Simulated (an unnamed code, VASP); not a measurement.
## Two plane-wave programs on TlBr

```
CELL_PARAMETERS angstrom
0.00000 3.21205 3.21205
3.21205 0.00000 3.21205
3.21205 3.21205 0.00000
ATOMIC_POSITIONS crystal
Tl 0.00000 0.00000 0.00000
Br 0.50000 0.50000 0.50000
```

The cell comes from a database or a generator and needn't be the stable form of this composition.

Alike in both runs: task relaxation of cell and atoms; functional LDA; k mesh 8 × 8 × 8; occupations gaussian, width 0.02 eV; no spin polarisation.

```csv
,VASP,unnamed code
version,VASP 6.6.1,unnamed code
potentials or method,"VASP PAW LDA potentials, release 64 (Tl_d, Br)","scalar-relativistic, plane waves, PAW"
plane-wave cutoff (eV),600,420
valence electrons in the cell,20,20
```

|  | VASP | unnamed code | unnamed code less VASP |
| --- | --- | --- | --- |
| gap on the k mesh at the Fermi level, each at its own relaxed structure (eV) | 1.48 | 1.49 | +0.020 |
| relaxed volume (Å³/atom) | 33.20 | 33.14 | -0.056 |
| relaxed cell length with the largest relative difference (Å) | 4.545 | 4.543 | -0.0026 |

Caveats: spin-orbit coupling is left out, which as a rule narrows the gap of such compounds by several tenths of an eV. A k mesh can miss the band edges.

Time and hardware:

- unnamed code: 4.5 s of wall time on 1 thread of an Arm Neoverse V1, started by `dft run input.yaml --threads 1 --pin off --max-ram 2048MiB --backend cpu --events-out ev --progress --plain --runs-dir out`.

Each time is that of a single run on a host shared with other jobs, which can slow it. The unnamed code's time covers its whole relaxation, of 2 steps. The unnamed code was a development build.
